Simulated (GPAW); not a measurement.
# Ga (P2_1/m) in GPAW: further runs, part 2 of 2

GPAW 26.7.0. The steps go on from the part before.

### 3 Relaxation of cell and atoms, PBEsol, target pressure 10 GPa, at which the enthalpy is minimised

run.py reads:

```python
from ase import Atoms
from ase.filters import FrechetCellFilter
from ase.io import write
from ase.optimize import BFGS
from ase.units import GPa
from gpaw import GPAW, PW, setup_paths

setup_paths.insert(0, '.')

atoms = Atoms(['Ga', 'Ga'],
              cell=[[2.7784220849, 0.0, 0.0],
                    [0.0, 3.28160879, 0.0],
                    [-1.3434310986, 0.0, 3.9902731763]],
              scaled_positions=[[0.13459627, 0.75, 0.77016683],
                                [0.86540373, 0.25, 0.22983317]],
              pbc=True)

calc = GPAW(mode=PW(600),
            xc='PBEsol',
            kpts={'size': (9, 7, 6), 'gamma': True},
            occupations={'name': 'fermi-dirac', 'width': 0.05},
            nbands=10,
            convergence={'density': 1e-05, 'forces': 0.0001},
            maxiter=150,
            txt='gpaw.txt')
atoms.calc = calc
opt = BFGS(FrechetCellFilter(atoms, scalar_pressure=10 * GPa), trajectory='relax.traj', logfile='-')
done = opt.run(fmax=0.02, steps=60)
calc.write('gs.gpw')
write('result.traj', atoms)
print('Converged:', done)
print('Cell:', atoms.cell.cellpar().round(4))
print('Volume:', round(atoms.get_volume(), 4))
print(atoms.get_scaled_positions().round(5))
```

Potentials or basis: PAW data sets generated in the run's folder for this functional, pw.

Started as:

```bash
$ gpaw-setup -f PBEsol Ga
$ OMP_NUM_THREADS=1 python run.py
```

Wall time 4 min (1 thread of Arm Neoverse V2, shared host); peak memory 0.33 GiB.

Results (log left out):

* Free energy: -6.5540 eV
* Relaxed volume: 16.14 Å³/atom
* Relaxed cell: a = 2.658 Å, b = 3.230 Å, c = 3.979 Å, α = 90.00°, β = 109.14°, γ = 90.00°
* Space group after relaxing (to 0.05 Å): Cmcm (No. 63)
* Energy change on relaxing (the enthalpy is what falls): +54.5 meV/atom
* Ionic steps: 13
* Pressure after relaxing: 10.0 GPa
* Largest force after relaxing: 0.011 eV/Å
* Band gap on the k mesh: none (metal or under the smearing width)

Forces in eV/Å, atoms in the order of the input:
```
Ga   0.007  0.000  0.008
Ga  -0.007  0.000 -0.008
```

The path:
| step | energy change (eV) | largest force (eV/Å) | pressure (GPa) | volume (Å³) |
| --- | --- | --- | --- | --- |
| 1 | 0.0000 | 0.0706 | 0.18 | 36.38 |
| 2 | 0.0040 | 0.0602 | 1.67 | 35.52 |
| 3 | 0.1611 | 0.0113 | 12.70 | 31.62 |
| 4 | 0.1028 | 0.0206 | 9.65 | 32.45 |
| 5 | 0.1087 | 0.0161 | 9.98 | 32.36 |
| 6 | 0.1107 | 0.0109 | 10.09 | 32.32 |
| 7 | 0.1154 | 0.0130 | 10.33 | 32.24 |
| 8 | 0.1197 | 0.0464 | 10.55 | 32.16 |
| 9 | 0.0949 | 0.0603 | 9.16 | 32.57 |
| 10 | 0.1065 | 0.0117 | 9.88 | 32.33 |
| 11 | 0.1071 | 0.0107 | 9.94 | 32.32 |
| 12 | 0.1078 | 0.0098 | 9.98 | 32.30 |
| 13 | 0.1089 | 0.0105 | 10.05 | 32.29 |

Final structure:
```cif
data_structure
_symmetry_space_group_name_H-M 'P 1'
_symmetry_Int_Tables_number 1
_cell_length_a 2.6584
_cell_length_b 3.2304
_cell_length_c 3.9794
_cell_angle_alpha 90.000
_cell_angle_beta 109.139
_cell_angle_gamma 90.000
_cell_volume 32.29
loop_
_atom_site_label
_atom_site_type_symbol
_atom_site_fract_x
_atom_site_fract_y
_atom_site_fract_z
_atom_site_occupancy
Ga1 Ga 0.13476 0.75000 0.76732 1
Ga2 Ga 0.86524 0.25000 0.23268 1
```

Levels at points of the mesh, in eV from the Fermi level:
```
           k point  band 1  band 2  band 3  band 4  band 5  band 6
(0.00, 0.00, 0.00)  -12.37   -2.11   -0.73    1.25    5.30   10.44
(0.00, 0.00, 0.50)  -10.04   -9.21    3.92    4.89    6.34    6.67
```

Caveat: the real-space grid changes only in steps as the cell moves.

### 4 Relaxation of cell and atoms, PBEsol, target pressure 20 GPa, at which the enthalpy is minimised

run.py: that of step 3 with these lines changed.

```diff
@@ -26,3 +26,3 @@
 atoms.calc = calc
-opt = BFGS(FrechetCellFilter(atoms, scalar_pressure=10 * GPa), trajectory='relax.traj', logfile='-')
+opt = BFGS(FrechetCellFilter(atoms, scalar_pressure=20 * GPa), trajectory='relax.traj', logfile='-')
 done = opt.run(fmax=0.02, steps=60)
```

Started as:

```bash
$ gpaw-setup -f PBEsol Ga
$ OMP_NUM_THREADS=1 python run.py
```

It took 4.7 min on 1 thread of Arm Neoverse V2, shared host; peak memory 0.32 GiB.

It converged, with:

```yaml
Free_energy: -6.3347 eV
Relaxed_volume: 14.95 Å³/atom
Relaxed_cell: a = 2.588 Å, b = 3.143 Å, c = 3.898 Å, α = 90.00°, β = 109.38°, γ = 90.00°
Space_group_after_relaxing_to_0.05_Å: Cmcm (No. 63)
Energy_change_on_relaxing_the_enthalpy_is_what_falls: +164.0 meV/atom
Ionic_steps: 15
Pressure_after_relaxing: 20.1 GPa
Largest_force_after_relaxing: 0.014 eV/Å
Band_gap_on_the_k_mesh: none (metal or under the smearing width)
```

Forces in eV/Å, atoms in the order of the input:
```
Ga  -0.006  0.000 -0.013
Ga   0.006  0.000  0.013
```

Stress tensor (GPa, compression positive):
```
20.13  0.00  0.13
 0.00 20.11  0.00
 0.13  0.00 20.01
```

The path:
| step | energy change (eV) | largest force (eV/Å) | pressure (GPa) | volume (Å³) |
| --- | --- | --- | --- | --- |
| 1 | 0.0000 | 0.0706 | 0.18 | 36.38 |
| 2 | 0.0173 | 0.0700 | 3.41 | 34.67 |
| 3 | 0.5229 | 0.0844 | 27.45 | 28.65 |
| 4 | 0.3039 | 0.0666 | 19.01 | 30.17 |
| 5 | 0.3265 | 0.0550 | 19.92 | 29.98 |
| 6 | 0.3329 | 0.0394 | 20.17 | 29.93 |
| 7 | 0.3437 | 0.0251 | 20.55 | 29.83 |
| 8 | 0.3478 | 0.0829 | 20.65 | 29.79 |
| 9 | 0.3449 | 0.1121 | 20.55 | 29.80 |
| 10 | 0.3344 | 0.0853 | 20.13 | 29.88 |
| 11 | 0.3167 | 0.0313 | 19.48 | 30.01 |
| 12 | 0.3116 | 0.0199 | 19.35 | 30.04 |
| 13 | 0.3187 | 0.0366 | 19.69 | 29.98 |
| 14 | 0.3262 | 0.0258 | 20.01 | 29.92 |
| 15 | 0.3279 | 0.0140 | 20.08 | 29.91 |

Final structure:
```xyz
2
Lattice="2.5877 0.0000 -0.0148 0.0000 3.1427 0.0000 -1.2723 0.0000 3.6846" Properties=species:S:1:pos:R:3 pbc="T T T"
Ga   -0.6265    2.3570    2.8252
Ga    1.9420    0.7857    0.8447
```

Levels at points of the mesh, in eV from the Fermi level:
| k point | band 1 | band 2 | band 3 | band 4 | band 5 | band 6 |
| --- | --- | --- | --- | --- | --- | --- |
| (0.00, 0.00, 0.00) | -13.10 | -2.44 | -0.55 | 1.27 | 5.48 | 11.07 |
| (0.00, 0.00, 0.50) | -10.64 | -9.77 | 4.12 | 5.16 | 6.77 | 7.12 |

Caveat: the real-space grid changes only in steps as the cell moves; the volume moved by over 15 % at a fixed basis, so the end points are rough.

### 5 Relaxation of cell and atoms, PBEsol, target pressure 30 GPa, at which the enthalpy is minimised

run.py: that of step 4 with these lines changed.

```diff
@@ -26,3 +26,3 @@
 atoms.calc = calc
-opt = BFGS(FrechetCellFilter(atoms, scalar_pressure=20 * GPa), trajectory='relax.traj', logfile='-')
+opt = BFGS(FrechetCellFilter(atoms, scalar_pressure=30 * GPa), trajectory='relax.traj', logfile='-')
 done = opt.run(fmax=0.02, steps=60)
```

Started as:

```bash
$ gpaw-setup -f PBEsol Ga
$ OMP_NUM_THREADS=1 python run.py
```

It took 5.7 min on 1 thread of Arm Neoverse V2, shared host; peak memory 0.31 GiB.

The run converged. Its results:

| Item | Value |
| --- | --- |
| Free energy | -6.0792 eV |
| Relaxed volume | 14.13 Å³/atom |
| Relaxed cell | a = 2.537 Å, b = 3.079 Å, c = 3.835 Å, α = 90.00°, β = 109.40°, γ = 90.00° |
| Space group after relaxing (to 0.05 Å) | Cmcm (No. 63) |
| Energy change on relaxing (the enthalpy is what falls) | +291.5 meV/atom |
| Ionic steps | 19 |
| Pressure after relaxing | 29.9 GPa |
| Largest force after relaxing | 0.008 eV/Å |
| Band gap on the k mesh | none (metal or under the smearing width) |

Forces on the atoms (eV/Å):
```
Ga  -0.001  0.000  0.008
Ga   0.001  0.000 -0.008
```

Stress tensor (GPa, compression positive):
```
29.84  0.00  0.03
 0.00 29.92  0.00
 0.03  0.00 29.94
```

The path:
```tsv
step	energy change (eV)	largest force (eV/Å)	pressure (GPa)	volume (Å³)
1	0.0000	0.0706	0.18	36.38
2	0.0401	0.0846	5.45	33.84
3	0.9457	0.1564	42.36	26.68
4	0.5408	0.1082	28.09	28.54
5	0.5884	0.0905	29.82	28.27
6	0.6020	0.0644	30.30	28.20
7	0.6202	0.0248	30.90	28.09
8	0.6163	0.0599	30.72	28.10
9	0.6017	0.0584	30.17	28.18
10	0.5928	0.0356	29.86	28.22
11	0.5862	0.0054	29.64	28.26
12	0.5819	0.0621	29.55	28.28
13	0.5838	0.0950	29.71	28.26
14	0.5911	0.0882	30.08	28.22
15	0.6001	0.0350	30.50	28.17
16	0.5980	0.0194	30.43	28.18
17	0.5886	0.0326	30.10	28.22
18	0.5836	0.0229	29.92	28.25
19	0.5829	0.0084	29.90	28.25
```

Final structure:
```xyz
2
Lattice="2.5367 -0.0001 -0.0167 -0.0001 3.0789 0.0000 -1.2499 0.0000 3.6257" Properties=species:S:1:pos:R:3 pbc="T T T"
Ga   -0.6199    2.3092    2.7773
Ga    1.9066    0.7697    0.8317
```

Levels at points of the mesh, in eV from the Fermi level:
| k point | band 1 | band 2 | band 3 | band 4 | band 5 | band 6 |
| --- | --- | --- | --- | --- | --- | --- |
| (0.00, 0.00, 0.00) | -13.69 | -2.72 | -0.45 | 1.28 | 5.61 | 11.54 |
| (0.00, 0.00, 0.50) | -11.13 | -10.25 | 4.27 | 5.32 | 7.09 | 7.44 |

Caveat: the real-space grid changes only in steps as the cell moves; the volume moved by over 15 % at a fixed basis, so the end points are rough.

### 6 Summary

| cell | target pressure | gap on the mesh (eV) | pressure (GPa) | largest force (eV/Å) |
| --- | --- | --- | --- | --- |
| relaxed to 5 GPa | 5 GPa | none | 5.0 | 0.01 |
| relaxed to 10 GPa | 10 GPa | none | 10.0 | 0.01 |
| relaxed to 20 GPa | 20 GPa | none | 20.1 | 0.01 |
| relaxed to 30 GPa | 30 GPa | none | 29.9 | 0.01 |

Alike in all rows: task relaxation of cell and atoms; level PBEsol; potentials or basis PAW data sets generated in the run's folder for this functional, pw; no spin polarisation; k mesh 9 × 7 × 6; cutoff (eV) 600; smearing fermi-dirac 0.05 eV.

Caveats: the real-space grid changes only in steps as the cell moves; the volume moved by over 15 % at a fixed basis, so the end points are rough (some runs).

Total energies depend on the potentials used, so only differences within one code and one set of settings carry meaning.
